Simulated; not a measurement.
AlN: the change of energy above lowest point with volume scale

Results calculated with an electronic-structure code, not measured. Free energy against uniform scaling of the volume at fixed shape and fractions; periodic cell, basis, potentials, k mesh and filling as listed.

The cell before it is scaled or strained (space group Fm-3m, No. 225):
```
cell vectors (Å)
   0.0000     1.9690     1.9690
   1.9690     0.0000     1.9690
   1.9690     1.9690     0.0000
atoms (fractions of the cell vectors)
Al  0.00000  0.00000  0.00000
N   0.50000  0.50000  0.50000
```

Settings of every row: functional PBEsol; dispersion none; potentials all-electron LAPW; k mesh 8x8x8; k shift 0x0x0; occupations fixed; smearing width 0 eV; spin none.

Limits: minimum outside the range.

| row | volume scale | V (Å³/atom) | energy above lowest point (meV/atom) |
| --- | --- | --- | --- |
| 1 | 0.94 | 7.176 | 147.1 |
| 2 | 0.97 | 7.405 | ? |
| 3 | 1 | 7.634 | 42.9 |
| 4 | 1.03 | 7.863 | 14.8 |
| 5 | 1.06 | 8.092 | 0 |

Question: what energy above lowest point should row 2 give?

Worked fit of energy above lowest point. Take u = (V_r/V)^(2/3) − 1 with V_r = 7.7485 Å³ an atom, which is twice the finite (Eulerian) strain; such expansions in the strain, on which the Birch-Murnaghan equation of state is built, carry the rest volume and the bulk modulus. The shown rows have u = 0.0525, 0.00997, -0.00973, -0.0285. Least squares give energy above lowest point = 27.08 + 1420.5 × u + 16488 × u² meV/atom; a straight line predicts inner rows, each left out in turn, worse (root mean square 16 against 0.046 meV/atom). All shown rows lie on it to the printed digit. The withheld row has u = 0.03069, so the fit gives 27.08 + 1420.5 × (0.03069) + 16488 × (0.03069)² = 86.2 meV/atom.

The calculation gave 86.2 meV/atom. The fit meets it to the printed digit.

Timing: 5 timed runs behind this (inputs of 2 atoms) needed 2.8 to 3.2 s of wall time each (median 3 s), on one thread of Arm Neoverse V2. The hosts were shared, so the times are rough. The program was a development build.
